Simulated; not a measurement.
**Fermi surface of InTe (Fm-3m)**

```
CELL_PARAMETERS angstrom
0.00000 3.07846 3.07846
3.07846 0.00000 3.07846
3.07846 3.07846 0.00000
ATOMIC_POSITIONS crystal
In 0.00000 0.00000 0.00000
Te 0.50000 0.50000 0.50000
```

The conventional cell has a = 6.157 Å, b = 6.157 Å, c = 6.157 Å, α = 90.00°, β = 90.00°, γ = 90.00°. Around In (atom 1) lie 6 Te at 3.08 Å. Te (atom 2) has 6 In at 3.08 Å as nearest neighbours.

Unless marked otherwise, the numbers come from PBEsol, all-electron LAPW, scalar-relativistic. k mesh 12×12×12, fine mesh 16×16×16, Fermi-Dirac smearing of 0.050 eV, basis error target 1 meV/atom. The cell was relaxed by PAW under this functional.

Levels and slopes are solved on a 16×16×16 mesh, and each state is taken as quadratic over its cell.

What is the density of states at the Fermi level, and which bare Sommerfeld coefficient follows?

N(E_F) = 0.404 states/eV/atom (both spins), so γ = (π²/3) k_B² N(E_F) = 0.953 mJ/(mol-atom K²) without electron-phonon or spin-fluctuation enhancement.

What Drude plasma energy and σ/τ do the band velocities give?

(ħω_p,α)² = (e²/ε₀VN_k) Σ_nkσ (∂E/∂k_α)² δ(E − E_F) gives ħω_p = (6.82, 6.82, 6.82) eV along x, y, z, and σ/τ = ε₀ω_p² = 9.51×10²⁰ Ω⁻¹m⁻¹s⁻¹ along x. Weighted by the density of states, the mean Fermi speed is 1.12×10⁶ m/s; the surface has an area of 12.7 Å⁻² for each spin direction.

Which bands cross the Fermi level, and what do they carry?

| band | filled part | N (states/eV/cell) | speed (10⁶ m/s) | 5th to 95th percentile | area (Å⁻²) | filling |
| --- | --- | --- | --- | --- | --- | --- |
| 1 | 0.50 | 0.809 | 1.12 | 0.85 to 1.41 | 12.7 | partly filled |

Map the plane k₃ = 0 of the mesh: how many bands lie under the Fermi level at each point, counted from the least on the plane?

k₁ runs to the right and k₂ upwards, each from −½ to ½ with 0 in the middle (the axes needn't be at right angles):
```
1111110000011111
1111100000011111
1111100000011111
1111000000011111
1100000000001111
0000000111000000
0000001111100000
0000001111100000
0000001111100000
0000000111000000
1111100000000001
1111110000000111
1111110000001111
1111110000001111
1111110000011111
1111110000011111
```

On PAW files the program sums the optical response inside the mesh cells, interband lines and its own Drude term. Where does ε₁ rise through zero (a sharp plasmon if ε₂ is small there), and how much light is reflected?

- Fine mesh: 16, 16, 16
- Window top: 30 eV
- Line width: 0.1 eV
- Drude damping: 0.03 eV
- ε₁ rises through zero at x: 1.48, 13.59 eV
- ε₂ there x: 1.83, 0.31
- Plasma energy (x, y, z): 6.854, 6.854, 6.854 eV
- Reflectivity at 1 eV, x-polarised: 0.9845
- Reflectivity at 2 eV, x-polarised: 0.4962
- Reflectivity at 3 eV, x-polarised: 0.5339

The plasma energy here is the program's own sum at the run's smearing; it differs from the value above by up to 1 %, through mesh and smearing.

What does PAW give for the same cell?

N(E_F) = 0.404 states/eV/atom and ħω_p,x = 6.82 eV.

Keep in mind: filled d bands lie too high at this level, so their transitions start too early; these sums move with the mesh, by several per cent and more for small sheets; frozen-core PAW files fitted under PBE, their cores solved anew for the functional of the run.

Of two timed runs behind this (PBEsol band structure; inputs of 2 atoms), the shorter needed 89 s of wall time and the longer 2.6 min, on one thread of Intel Xeon 6975P-C (Granite Rapids). Launch command: `dft run input.yaml --threads 1 --pin off --max-ram 3072MiB --backend cpu --events-out ev --progress --plain --runs-dir out`. The hosts were shared with other jobs. The program was a development build.
